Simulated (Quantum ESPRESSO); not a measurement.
# SnS2 (P6_3mc) in Quantum ESPRESSO: notebook

Runs on SnS2. Level: LDA. Tasks: single point, equation of state.

All numbers are computed with Quantum ESPRESSO 7.5; they aren't measurements. Logs are shortened: lines on timing, memory, paths and dates and some standing lists are left out, and cuts for length are marked.

## Step 1: Starting point

Symmetry: P6_3mc, No. 186, hexagonal system. Conventional cell: a = 3.676 Å, b = 3.676 Å, c = 12.339 Å, α = 90.00°, β = 90.00°, γ = 120.00°. Around Sn (site symmetry 3m) lie 6 S at 2.58 Å. S (site symmetry 3m) is surrounded by 3 Sn at 2.58 Å. Around S (site symmetry 3m) lie 3 Sn at 2.58 Å.

Measurements of this composition are mostly on another form, of space group No. 164.

## Step 2: Single point, LDA, 22.62 Å³/atom

File pw.in:

```
&CONTROL
  calculation = 'scf'
  prefix = 'pwscf'
  outdir = './tmp'
  pseudo_dir = './pseudo'
  tstress = .true.
  disk_io = 'nowf'
/
&SYSTEM
  ibrav = 0
  nat = 6
  ntyp = 2
  ecutwfc = 68
  ecutrho = 544
  nbnd = 36
  occupations = 'smearing'
  smearing = 'fd'
  degauss = 0.00367493
/
&ELECTRONS
  conv_thr = 1.2d-09
  electron_maxstep = 120
  mixing_beta = 0.5
/
ATOMIC_SPECIES
Sn   118.7100 sn_lda_v1.4.uspp.F.UPF
S     32.0600 s_lda_v1.4.uspp.F.UPF
CELL_PARAMETERS angstrom
   3.6008085419    0.0000000000    0.0000000000
  -1.8004042709    3.1183916714    0.0000000000
   0.0000000000    0.0000000000   12.0870626643
ATOMIC_POSITIONS crystal
Sn     0.6666666667    0.3333333333    0.1250100700
Sn     0.3333333333    0.6666666667    0.6250100700
S      0.0000000000    0.0000000000    0.5065878100
S      0.0000000000    0.0000000000    0.0065878100
S      0.3333333333    0.6666666667    0.2434041200
S      0.6666666667    0.3333333333    0.7434041200
K_POINTS automatic
8 8 3 0 0 0
```

Potentials or basis: GBRV 1.5 LDA.

The run is started by

```console
OMP_NUM_THREADS=1 mpirun -n 2 pw.x -nk 2 -in pw.in > pw.out
```

pw.out:

```text
This program is part of the open-source Quantum ESPRESSO suite
     for quantum simulation of materials; please cite
         "P. Giannozzi et al., J. Phys.:Condens. Matter 21 395502 (2009);
         "P. Giannozzi et al., J. Phys.:Condens. Matter 29 465901 (2017);
         "P. Giannozzi et al., J. Chem. Phys. 152 154105 (2020);
     in publications or presentations arising from this work. More details at

     Message from routine setup:
     using ibrav=0 with symmetry is DISCOURAGED, use correct ibrav instead

     K-points division:     npool     =       2
     Subspace diagonalization in iterative solution of the eigenvalue problem:
     a serial algorithm will be used

     G-vector sticks info
     --------------------
     sticks:   dense  smooth     PW     G-vecs:    dense   smooth      PW
     Sum        1735     859    253               196243    69341   10721

     Using Slab Decomposition

     bravais-lattice index     =            0
     lattice parameter (alat)  =       6.8045  a.u.
     unit-cell volume          =     915.9000 (a.u.)^3
     number of atoms/cell      =            6
     number of atomic types    =            2
     number of electrons       =        52.00
     number of Kohn-Sham states=           36
     kinetic-energy cutoff     =      68.0000  Ry
     charge density cutoff     =     544.0000  Ry
     scf convergence threshold =      1.2E-09
     mixing beta               =       0.5000
     number of iterations used =            8  plain     mixing
     Exchange-correlation=  SLA  PZ   NOGX NOGC
                           (   1   1   0   0   0   0   0)

     celldm(1)=   6.804542  celldm(2)=   0.000000  celldm(3)=   0.000000
     celldm(4)=   0.000000  celldm(5)=   0.000000  celldm(6)=   0.000000

     crystal axes: (cart. coord. in units of alat)
               a(1) = (   1.000000   0.000000   0.000000 )
               a(2) = (  -0.500000   0.866025   0.000000 )
               a(3) = (   0.000000   0.000000   3.356763 )

     reciprocal axes: (cart. coord. in units 2 pi/alat)
               b(1) = (  1.000000  0.577350 -0.000000 )
               b(2) = (  0.000000  1.154701  0.000000 )
               b(3) = (  0.000000 -0.000000  0.297906 )

     PseudoPot. # 1 for Sn read from file:
     sn_lda_v1.4.uspp.F.UPF
     Pseudo is Ultrasoft + core correction, Zval = 14.0
     Generated by new atomic code, or converted to UPF format
     Using radial grid of  891 points,  6 beta functions with:
                l(1) =   0
                l(2) =   0
                l(3) =   1
                l(4) =   1
                l(5) =   2
                l(6) =   2
     Q(r) pseudized with  8 coefficients,  rinner =    1.350   1.350   1.350
                                                       1.350   1.350

     PseudoPot. # 2 for S  read from file:
     s_lda_v1.4.uspp.F.UPF
     Pseudo is Ultrasoft + core correction, Zval =  6.0
     Generated by new atomic code, or converted to UPF format
     Using radial grid of  907 points,  6 beta functions with:
                l(1) =   0
                l(2) =   0
                l(3) =   1
                l(4) =   1
                l(5) =   2
                l(6) =   2
     Q(r) pseudized with  8 coefficients,  rinner =    1.300   1.300   1.300
                                                       1.300   1.300

     atomic species   valence    mass     pseudopotential
     Sn               14.00   118.71000     Sn( 1.00)
     S                 6.00    32.06000     S ( 1.00)

     12 Sym. Ops. (no inversion) found ( 6 have fractional translation)

   Cartesian axes

     site n.     atom                  positions (alat units)
         1        Sn     tau(   1) = (   0.5000000   0.2886751   0.4196292  )
         2        Sn     tau(   2) = (  -0.0000000   0.5773503   2.0980110  )
         3        S      tau(   3) = (   0.0000000   0.0000000   1.7004955  )
         4        S      tau(   4) = (   0.0000000   0.0000000   0.0221137  )
         5        S      tau(   5) = (  -0.0000000   0.5773503   0.8170501  )
         6        S      tau(   6) = (   0.5000000   0.2886751   2.4954318  )

     number of k points=    20  Fermi-Dirac smearing, width (Ry)=  0.0037
                       cart. coord. in units 2pi/alat
        k(    1) = (   0.0000000   0.0000000   0.0000000), wk =   0.0104167
        k(    2) = (   0.0000000   0.0000000   0.0993020), wk =   0.0208333
        k(    3) = (   0.0000000   0.1443376   0.0000000), wk =   0.0625000
        k(    4) = (   0.0000000   0.1443376   0.0993020), wk =   0.1250000
        k(    5) = (   0.0000000   0.2886751   0.0000000), wk =   0.0625000
        k(    6) = (   0.0000000   0.2886751   0.0993020), wk =   0.1250000
[... 12 lines left out ...]
        k(   19) = (   0.2500000   0.5773503   0.0000000), wk =   0.0625000
        k(   20) = (   0.2500000   0.5773503   0.0993020), wk =   0.1250000

     Dense  grid:   196243 G-vectors     FFT dimensions: (  54,  54, 180)

     Smooth grid:    69341 G-vectors     FFT dimensions: (  36,  36, 120)

     Initial potential from superposition of free atoms

     starting charge      49.9998, renormalised to      52.0000
     Starting wfcs are   34 randomized atomic wfcs +    2 random wfcs

     Self-consistent Calculation

     iteration #  1     ecut=    68.00 Ry     beta= 0.50
     Davidson diagonalization with overlap
     ethr =  1.00E-02,  avg # of iterations =  6.2

     total energy              =    -414.04575316 Ry
     estimated scf accuracy    <       1.03626672 Ry
[... 78 lines left out ...]
     iteration # 13     ecut=    68.00 Ry     beta= 0.50
     Davidson diagonalization with overlap
     ethr =  4.36E-12,  avg # of iterations =  4.8

     End of self-consistent calculation

          k = 0.0000 0.0000 0.0000 (  8585 PWs)   bands (ev):

   -14.6193 -14.6193 -14.6193 -14.6193 -14.5588 -14.5587 -14.5265 -14.5265
   -14.5265 -14.5265  -7.8606  -7.7565  -5.8757  -5.6238   0.7186   1.6174
     4.4212   5.5080   5.5080   5.5768   5.5768   5.9531   5.9531   6.0356
     6.0356   6.1153   8.3203   9.3425   9.7732   9.8937  11.4687  11.4687
    11.5562  11.5562  14.7840  15.2379
[... 51 lines left out ...]
   -14.7048 -14.7047 -14.5810 -14.5809 -14.5674 -14.5673 -14.4976 -14.4976
   -14.4952 -14.4952  -6.3061  -6.2622  -4.9986  -4.9330  -0.4285  -0.3970
     1.7709   1.8532   3.6765   3.7722   3.8203   4.0122   5.4445   5.7674
     5.8478   5.9566   7.9446   8.1021  10.8385  11.0071  12.1457  12.4608
    12.7779  13.0481  13.1932  13.3358

          k = 0.0000-0.5774 0.0000 (  8660 PWs)   bands (ev):

   -14.7206 -14.7204 -14.5798 -14.5797 -14.5730 -14.5729 -14.4874 -14.4873
   -14.4842 -14.4842  -5.7306  -5.6723  -5.0666  -4.9949  -0.9621  -0.9091
     1.3387   1.4848   3.5552   3.6516   3.7494   4.0362   5.3689   5.7246
     5.8439   5.9551   7.5041   7.8331  10.6570  10.9229  12.0173  12.1755
    12.6066  12.7207  13.2587  13.3672

          k = 0.0000-0.5774 0.0993 (  8668 PWs)   bands (ev):

   -14.7205 -14.7205 -14.5798 -14.5798 -14.5730 -14.5729 -14.4874 -14.4873
   -14.4842 -14.4842  -5.7170  -5.6880  -5.0477  -5.0119  -0.9473  -0.9207
     1.3631   1.4358   3.5780   3.6260   3.8573   4.0128   5.4022   5.6498
     5.7825   5.8977   7.6490   7.8185  10.6946  10.8081  12.0365  12.2335
    12.7555  12.9097  13.0792  13.0910
[... 75 lines left out ...]
   -14.6745 -14.6745 -14.6263 -14.6263 -14.5422 -14.5422 -14.5116 -14.5116
   -14.4927 -14.4927  -5.3140  -5.2971  -4.9743  -4.9587  -1.1679  -1.1629
     1.9358   1.9816   2.3129   2.3831   3.0120   3.1437   5.0966   5.2922
     5.5937   5.6584   8.9064   8.9133  12.0034  12.1030  12.5263  12.6978
    13.5291  13.5372  13.7969  14.1926

     the Fermi energy is     6.8965 ev

!    total energy              =    -414.33736704 Ry
     estimated scf accuracy    <          3.6E-10 Ry
     smearing contrib. (-TS)   =      -0.00000002 Ry
     internal energy E=F+TS    =    -414.33736702 Ry

     The total energy is F=E-TS. E is the sum of the following terms:
     one-electron contribution =    -199.90101186 Ry
     hartree contribution      =     129.64840208 Ry
     xc contribution           =    -118.76775650 Ry
     ewald contribution        =    -225.31700075 Ry

     convergence has been achieved in  13 iterations

     Computing stress (Cartesian axis) and pressure

          total   stress  (Ry/bohr**3)                   (kbar)     P=       27.28
   0.00018032  -0.00000000   0.00000000           26.53       -0.00        0.00
  -0.00000000   0.00018032   0.00000000           -0.00       26.53        0.00
   0.00000000   0.00000000   0.00019564            0.00        0.00       28.78

=------------------------------------------------------------------------------=
   JOB DONE.
=------------------------------------------------------------------------------=
```

Run time: 70 s. Hardware: 2 MPI ranks of Intel Xeon 6975P-C (Granite Rapids), shared host; peak memory 0.98 GiB.

Results:

```
Free energy            : -5637.3471 eV
Pressure               : 2.7 GPa
Band gap on the k mesh : 1.32 eV, indirect (least direct gap 1.55 eV)
```

Caveat: spin-orbit coupling is left out, which moves the levels of the heavy elements; an odd mesh through Γ misses points on the zone boundary, where band edges often lie.

## Step 3: Single point, LDA, 23.10 Å³/atom

pw.in: that of step 2 with these lines changed.

```diff
@@ -28,5 +28,5 @@
 CELL_PARAMETERS angstrom
-   3.6008085419    0.0000000000    0.0000000000
-  -1.8004042709    3.1183916714    0.0000000000
-   0.0000000000    0.0000000000   12.0870626643
+   3.6261671840    0.0000000000    0.0000000000
+  -1.8130835920    3.1403528997    0.0000000000
+   0.0000000000    0.0000000000   12.1721856285
 ATOMIC_POSITIONS crystal
```

Potentials or basis: GBRV 1.5 LDA.

The run is started by

```console
OMP_NUM_THREADS=1 mpirun -n 2 pw.x -nk 2 -in pw.in > pw.out
```

Run time: 70 s. Hardware: 2 MPI ranks of Intel Xeon 6975P-C (Granite Rapids), shared host; peak memory 1 GiB.

Results (log left out):

* Free energy: -5637.3806 eV
* Pressure: 0.9 GPa
* Band gap on the k mesh: 1.29 eV, indirect (least direct gap 1.51 eV)

Caveat: spin-orbit coupling is left out, which moves the levels of the heavy elements; an odd mesh through Γ misses points on the zone boundary, where band edges often lie.

## Step 4: Single point, LDA, 23.58 Å³/atom

pw.in: that of step 3 with these lines changed.

```diff
@@ -28,5 +28,5 @@
 CELL_PARAMETERS angstrom
-   3.6261671840    0.0000000000    0.0000000000
-  -1.8130835920    3.1403528997    0.0000000000
-   0.0000000000    0.0000000000   12.1721856285
+   3.6511760239    0.0000000000    0.0000000000
+  -1.8255880119    3.1620111903    0.0000000000
+   0.0000000000    0.0000000000   12.2561343891
 ATOMIC_POSITIONS crystal
```

The run is started by

```console
OMP_NUM_THREADS=1 mpirun -n 2 pw.x -nk 2 -in pw.in > pw.out
```

Wall time 78 s (2 MPI ranks of Intel Xeon 6975P-C (Granite Rapids), shared host); peak memory 1 GiB.

Results (log left out):

```yaml
Free_energy: -5637.3824 eV
Pressure: -0.8 GPa
Band_gap_on_the_k_mesh: 1.25 eV, indirect (least direct gap 1.47 eV)
```

Caveat: spin-orbit coupling is left out, which moves the levels of the heavy elements; an odd mesh through Γ misses points on the zone boundary, where band edges often lie.

## Step 5: Single point, LDA, 24.06 Å³/atom

pw.in: that of step 4 with these lines changed.

```diff
@@ -28,5 +28,5 @@
 CELL_PARAMETERS angstrom
-   3.6511760239    0.0000000000    0.0000000000
-  -1.8255880119    3.1620111903    0.0000000000
-   0.0000000000    0.0000000000   12.2561343891
+   3.6758468805    0.0000000000    0.0000000000
+  -1.8379234402    3.1833767789    0.0000000000
+   0.0000000000    0.0000000000   12.3389486200
 ATOMIC_POSITIONS crystal
```

The run is started by

```console
OMP_NUM_THREADS=1 mpirun -n 2 pw.x -nk 2 -in pw.in > pw.out
```

Run time: 83 s. Hardware: 2 MPI ranks of Intel Xeon 6975P-C (Granite Rapids), shared host; peak memory 1 GiB.

The run converged. Its results:

```yaml
Free_energy: -5637.3557 eV
Pressure: -2.3 GPa
Band_gap_on_the_k_mesh: 1.21 eV, indirect (least direct gap 1.43 eV)
```

Caveat: spin-orbit coupling is left out, which moves the levels of the heavy elements; an odd mesh through Γ misses points on the zone boundary, where band edges often lie.

## Step 6: Single point, LDA, 24.55 Å³/atom

pw.in: that of step 5 with these lines changed.

```diff
@@ -28,5 +28,5 @@
 CELL_PARAMETERS angstrom
-   3.6758468805    0.0000000000    0.0000000000
-  -1.8379234402    3.1833767789    0.0000000000
-   0.0000000000    0.0000000000   12.3389486200
+   3.7001909468    0.0000000000    0.0000000000
+  -1.8500954733    3.2044593587    0.0000000000
+   0.0000000000    0.0000000000   12.4206658930
 ATOMIC_POSITIONS crystal
```

Potentials or basis: GBRV 1.5 LDA.

The run is started by

```console
OMP_NUM_THREADS=1 mpirun -n 2 pw.x -nk 2 -in pw.in > pw.out
```

Wall time 79 s (2 MPI ranks of Intel Xeon 6975P-C (Granite Rapids), shared host); peak memory 1.1 GiB.

Results (log left out):

```
Free energy            : -5637.3037 eV
Pressure               : -3.6 GPa
Band gap on the k mesh : 1.17 eV, indirect (least direct gap 1.40 eV)
```

Caveat: spin-orbit coupling is left out, which moves the levels of the heavy elements; an odd mesh through Γ misses points on the zone boundary, where band edges often lie.

## Step 7: Single point, LDA, 25.03 Å³/atom

pw.in: that of step 6 with these lines changed.

```diff
@@ -28,5 +28,5 @@
 CELL_PARAMETERS angstrom
-   3.7001909468    0.0000000000    0.0000000000
-  -1.8500954733    3.2044593587    0.0000000000
-   0.0000000000    0.0000000000   12.4206658930
+   3.7242188340    0.0000000000    0.0000000000
+  -1.8621094169    3.2252681194    0.0000000000
+   0.0000000000    0.0000000000   12.5013218276
 ATOMIC_POSITIONS crystal
```

The run is started by

```console
OMP_NUM_THREADS=1 mpirun -n 2 pw.x -nk 2 -in pw.in > pw.out
```

Wall time 83 s (2 MPI ranks of Intel Xeon 6975P-C (Granite Rapids), shared host); peak memory 1.1 GiB.

It converged, with:

```
Free energy            : -5637.2294 eV
Pressure               : -4.8 GPa
Band gap on the k mesh : 1.14 eV, indirect (least direct gap 1.36 eV)
```

Caveat: spin-orbit coupling is left out, which moves the levels of the heavy elements; an odd mesh through Γ misses points on the zone boundary, where band edges often lie.

## Step 8: Single point, LDA, 25.51 Å³/atom

pw.in: that of step 7 with these lines changed.

```diff
@@ -28,5 +28,5 @@
 CELL_PARAMETERS angstrom
-   3.7242188340    0.0000000000    0.0000000000
-  -1.8621094169    3.2252681194    0.0000000000
-   0.0000000000    0.0000000000   12.5013218276
+   3.7479406126    0.0000000000    0.0000000000
+  -1.8739703063    3.2458117824    0.0000000000
+   0.0000000000    0.0000000000   12.5809502282
 ATOMIC_POSITIONS crystal
```

The run is started by

```console
OMP_NUM_THREADS=1 mpirun -n 2 pw.x -nk 2 -in pw.in > pw.out
```

Run time: 89 s. Hardware: 2 MPI ranks of Intel Xeon 6975P-C (Granite Rapids), shared host; peak memory 1.1 GiB.

Results (log left out):

```yaml
Free_energy: -5637.1352 eV
Pressure: -5.8 GPa
Band_gap_on_the_k_mesh: 1.10 eV, indirect (least direct gap 1.32 eV)
```

Caveat: spin-orbit coupling is left out, which moves the levels of the heavy elements; an odd mesh through Γ misses points on the zone boundary, where band edges often lie.

## Step 9: Equation of state, LDA

Potentials or basis: GBRV 1.5 LDA.

This step only gathers the single runs of the series.

Results:

```yaml
Equilibrium_volume: 23.37 Å³/atom
Bulk_modulus_at_fixed_shape_and_positions: 81 GPa
Pressure_derivative_of_the_bulk_modulus: 4.8
```

Energy against volume, from the lowest point:
```
volume (Å³/atom)  energy (meV/atom)
          22.620               5.89
          23.102               0.29
          23.583               0.00
          24.064               4.46
          24.546              13.12
          25.027              25.50
          25.508              41.20
```

Caveat: the cell was scaled at fixed shape and fractional positions, which overstates the stiffness of a crystal with free parameters, most of all of layers and chains.
